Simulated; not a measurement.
MgO2: energy along a strain

MgO2, R-3m, a = 3.210 Å, c = 10.482 Å (as given, not relaxed at this level: -5.4 GPa, forces to 0.22 eV/Å). The structure is a Materials Project entry; whether it is the stable form wasn't checked. The program: r2SCAN, PAW, 500 eV, Γ-centred 12×12×12 mesh on 3 atoms, Gaussian smearing 0.05 eV; no spin polarisation. Cell vectors (Å): 1.605 0.927 3.494; -1.605 0.927 3.494; 0.000 -1.853 3.494. The cell is strained by x per cent times the pattern (1 -1 0 0 0 0) in the order xx yy zz yz xz xy (engineering shears), with fractional coordinates held. y is the free energy over the start, V0 = 10.390 Å³/atom.

| x (%) | y (meV/atom) |
| --- | --- |
| -6.00 | ? |
| -4.50 | 20.76 |
| -3.00 | 9.14 |
| -1.50 | 2.27 |
| 0.00 | 0.00 |
| 1.50 | 2.24 |
| 3.00 | 8.90 |
| 4.50 | 19.93 |
| 5.25 | 27.09 |
| 6.00 | 35.34 |

Task: Fit y = c1 x + c2 x² + c3 x³ to the other rows, get the stiffness along the pattern, and predict the missing energy.

Result: Least squares on the rows shown. y = −0.012799 x + 1.0049 x² − 0.0036327 x³. The clamped-ion stiffness p·C·p = 2 × 10.05 eV × 160.2 / 10.390 Å³ = 310 GPa (second derivative at the start, which stands under stress). At x = -6.00 the fit asked for gives 37.04 meV/atom. The run gave 37.31 meV/atom, so the fit is 0.27 meV/atom too low, 0.72 % of the span of the series, against an rms of 0.02 meV/atom on the fitted rows. The row lies outside the fitted range. With a term in x⁴ added, a fit to the same known rows predicts 37.30 meV/atom, so most of the miss is curvature that the known rows already hold.

The response is nearly harmonic, but compression along x with extension along y costs more than the reverse: 37.31 against 35.34 meV/atom at the ends of the series. A threefold axis allows this cubic asymmetry, since the two signs of the strain aren't equivalent. It probably reflects steep short-range repulsion: negative strain concentrates the shortening on the close-packed in-plane rows along x, while positive strain spreads it over the two other row directions.

The same symmetry forbids a linear term, even under the residual stress. The small fitted one is therefore no real driving force towards distortion; it most likely absorbs missing quartic curvature over an unevenly sampled range.

The 310 GPa is a combination of constants, 2(C11 − C12), or four times the basal shear constant C66, and shouldn't be read as a Young's or bulk modulus. In-plane oxygen displacements can couple linearly to this shear, so letting them relax would be expected to lower the stiffness. The curve doesn't test resistance to interlayer shear or to compression along c.

Run times: 10 of the runs behind this (r2SCAN single point; inputs of 3 atoms) took 7.4 to 51 s of wall time each (median 44 s), on one thread of Intel Xeon 6975P-C (Granite Rapids) or Intel Xeon at 2.5 GHz (Skylake/Cascade Lake). Launch command: `dft run input.yaml --threads 1 --pin off --max-ram 2560MiB --backend cpu --events-out ev --progress --plain --runs-dir out`. The hosts were shared, so the times are rough. The program was a development build.
